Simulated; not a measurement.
# Calculation log, LiH (Fm-3m) (phonons)

Method: r²SCAN, all-electron LAPW, scalar-relativistic.

Cell and atoms were relaxed beforehand by PAW with this functional.

Launched as:

```sh
dft run input.yaml --threads 2 --pin off --max-ram 5120MiB --backend cpu --events-out ev --progress --plain --runs-dir out
```

Input:

```yaml
crystal:
  lattice:
    - [0.0, 2.00232735416, 2.00232735416]
    - [2.00232735416, 0.0, 2.00232735416]
    - [2.00232735416, 2.00232735416, 0.0]
  atoms:
    - { symbol: Li, position: [0.0, 0.0, 0.0] }
    - { symbol: H, position: [0.5, 0.5, 0.5] }
kpoints:
  mp_grid: { grid: [8, 8, 8] }
scf:
  occupations: { method: fixed }
hamiltonian:
  xc: r2scan
  pseudopotentials: { kind: all_electron, lapw: { basis_error: 0.001 } }
phonons:
  qmesh: [2, 2, 2]
  qpath:
    path:
      - [0.0, 0.0, 0.0]
      - [0.5, 0.0, 0.5]
      - [0.625, 0.25, 0.625]
      - [0.375, 0.375, 0.75]
      - [0.0, 0.0, 0.0]
      - [0.5, 0.5, 0.5]
      - [0.5, 0.25, 0.75]
      - [0.5, 0.0, 0.5]
    npoints: 6
  temperatures: { t_min: 0, t_max: 1000, t_step: 100 }
```

Output (shortened where marked):

```
Warning: RAYON_NUM_THREADS=2 ignored (pool sized by the plan → 2); use --threads N
LAPW: plane waves up to 7.087 Å⁻¹, error target 1.0e-3 eV per atom; small_component_spin mean_spin; H in spheres of 0.891 Å, 1 of its electrons in bands, Dirac shells []; Li in spheres of 1.051 Å, 3 of its electrons in bands, ...
Engine: dft, aarch64-unknown-linux-gnu
Pseudopotentials: kind: all_electron
Pseudopotential: Li, LAPW, valence charge 3, lapw/all_electron/scalar/gaussian/Li, Koelling and Harmon's equation, gaussian nucleus
Pseudopotential: H, LAPW, valence charge 1, lapw/all_electron/scalar/gaussian/H, Koelling and Harmon's equation, gaussian nucleus
Functional definition: r2SCAN
  parameter k0 = 0.174
  parameter k1 = 0.065
  parameter a1 = 4.9479
  exchange = r2scan_x(k0 = k0, k1 = k1, a1 = a1)
  correlation = r2scan_c
davidson cushion auto → on  (no smearing: the cushion is to keep the highest requested band from converging to the state above it; pin scf.eigensolver.cushion to override)
Crystal: 4 atoms, lattice volume = 32.112 Å³
Basis set: ecut = 191.37942302180198 eV, 205 PW (Γ), FFT grids on a1, a2, −a1+a2+a3, exchange–correlation at level 3
Bands: 8, of which v1, the nominal top of the filled ones, is band 4 counted from 1 (3 counted from 0)
Symmetry: 32 space group operations
k-points: 39 of 256
Non-local potential: Li, projectors of the file, none
Non-local potential: H, projectors of the file, none
Initial density: superposition of atomic densities (chi_scale 0.1, normalization cell, long waves kept (reshape's long-wave potential 0.00 eV rms))
Initial wavefunctions: plane waves of lowest kinetic energy (no species holds an atomic orbital)
Functional: x = r2scan, c = r2scan; τ floored in thin density (d = 2e-4 eV/Å³)
iter 1 solved again at ethr=9.24e-3 eV; its pass at ethr=1.00e-1 eV (dr2=7.39e-1 eV) is discarded
[... 66 lines left out ...]
SCF 7 converged in 4 iterations: F = -444.037946 eV  dr2 = 7.50e-10
SCF converged after 2 iterations
Free energy (F): -444.038052 eV
Harris-Foulkes:  -444.038052 eV  (|F-HF|=5.06e-10)
Internal energy: -444.038052 eV  (E = F + TS)
E sigma→0 (E₀):  -444.038052 eV
Fermi energy:    0.309573 eV
--- Per-component energies (eV) ---
  E_band       = -189.002316
  E_kinetic    = 440.033922
  E_xc         = -124.569663
  E_electrostatic = -759.502312  (all electrons and nuclei)
  E_smearing   = -0.000000  (= −TS)
  E_closure    = 0.000000  (closes the sum)
  Σ components = -444.038052   (vs F -444.038052, Δ=0.00e0)
  Basis errors (estimates in eV, not in F): energy 7.5e-4 per atom: plane waves 7.1e-4 (5.5e-4 summed), levels above the bands 0.0e0, relativity 8.3e-10, radial functions 4.6e-5, core shells 0.0e0; eigenvalues (radial functions ...
--- Forces (eV/Å), atoms counted from 1 ---
  atom   1  Li     0.00000000     0.00000000    -0.00000000
  atom   2  H      0.00000000    -0.00000000    -0.00000000
  atom   3  Li     0.00000000     0.00000000     0.00000000
  atom   4  H      0.00000000     0.00000000     0.00000000
  max |Σ_I F_I| component: 3.20e-31 eV/Å
--- Phonons: 4 displaced members + 2 references (amplitude of the first 0.01 Å, Σ member SCF iterations 17) ---
  ASR residual: 9.134e-3 → 0.000e0 eV/Å²; symmetrization residual: 1.730e-3 eV/Å²
  largest component of a force at the reference: 3.9e-31 eV/Å
  ASR residual per site (eV/Å²): 1.06e-3 9.13e-3
  Γ frequencies (cm⁻¹): 0.00 0.00 0.00 607.95 607.95 607.95
--- Phonons (by wavevector): 3 wavevectors in 2 supercells ---
  supercell 1 (2 cells, vectors [1, 0, 0], [0, 1, -1], [0, 0, 2] in multiples of the cell's): 2 displaced members by 0.01 Å; free energy -444.038052 eV; taken off its force constants: by the sum rule 1.4e-3, by the symmetrisation ...
  symmetry images taken by strict's conditions (phonons.symmetry_images: auto; settled by no image being taken that strict refuses)
  supercell 2 (2 cells, vectors [1, 0, 0], [0, 1, 0], [0, 0, 2] in multiples of the cell's): 2 displaced members by 0.01 Å; free energy -444.038052 eV; taken off its force constants: by the sum rule 9.1e-3, by the symmetrisation ...
  symmetry images taken by strict's conditions (phonons.symmetry_images: auto; settled by no image being taken that strict refuses)
  q = [0.0000, 0.0000, 0.0000] (star 1, supercell 1; hermiticity 7.26e-51, symmetrization 1.05e-4): -0.00 -0.00 0.00 607.95 607.95 607.95
  q = [0.0000, 0.0000, -0.5000] (star 4, supercell 2; hermiticity 1.26e-16, symmetrization 1.08e-15): 276.76 276.76 533.43 786.47 786.47 1100.82
  q = [0.0000, -0.5000, -0.5000] (star 3, supercell 1; hermiticity 1.45e-16, symmetrization 4.53e-16): 320.00 320.00 422.45 847.05 847.05 1072.61
  joined force constants: q→R imaginary residual 1.01e-17
  density of states and harmonic sums: on the 26×26×26 q-mesh, interpolated from the force constants of a 2×2×2 supercell (no non-analytic term)
  largest difference from the sums on the solved wave vectors: F 3.34e-2 eV, S 6.58e-5 and C_V 3.21e-5 eV/K
```

The calculation finished and met its thresholds.

### Phonons on the q mesh

Harmonic phonons of a crystal by Kohn-Sham DFT at the given cell, standard atomic masses, acoustic sum rule imposed; negative wavenumbers are unstable modes; one row a degenerate set, branches counted upwards.

```json
{
 "Unstable phonons": "no"
}
```

```
point  q a (r.l.u.)  q b (r.l.u.)  q c (r.l.u.)  branch  phonon wavenumber (cm⁻¹)  degeneracy
Gamma             0             0             0       4                       608           3
    L           0.5             0             0       1                     276.8           2
    L           0.5             0             0       3                     533.4           1
    L           0.5             0             0       4                     786.5           2
    L           0.5             0             0       6                      1101           1
    X           0.5           0.5             0       1                       320           2
    X           0.5           0.5             0       3                     422.4           1
    X           0.5           0.5             0       4                       847           2
    X           0.5           0.5             0       6                      1073           1
```

Zone-centre phonons:

Optical zone-centre levels upwards with Mulliken labels, activity, and the element with most of the kinetic energy.

```
Point group : m-3m
```

```csv
number,phonon wavenumber (cm⁻¹),label,infrared,raman,lead element
1,608,T1u,yes,no,H
```

### Harmonic thermodynamics

Sums over wave vectors interpolated from the q mesh.

* Zero point energy: 112.8 meV/atom

```csv
temperature (K),phonon heat capacity (k_B/atom),phonon entropy (k_B/atom),phonon free energy (meV/atom)
100,0.3333,0.1105,112.6
200,1.06,0.5733,109.8
300,1.625,1.116,102.5
400,2.024,1.641,90.6
500,2.29,2.123,74.35
600,2.468,2.558,54.14
700,2.59,2.948,30.39
800,2.676,3.3,3.45
900,2.738,3.619,-26.38
1000,2.784,3.91,-58.84
```

Limits of these numbers: no LO-TO term at the zone centre; no LO-TO term in the interpolation; coarse q mesh.

It took 18 s on 2 threads of Arm Neoverse V1, with other jobs on the host, peak memory 0.26 GiB.
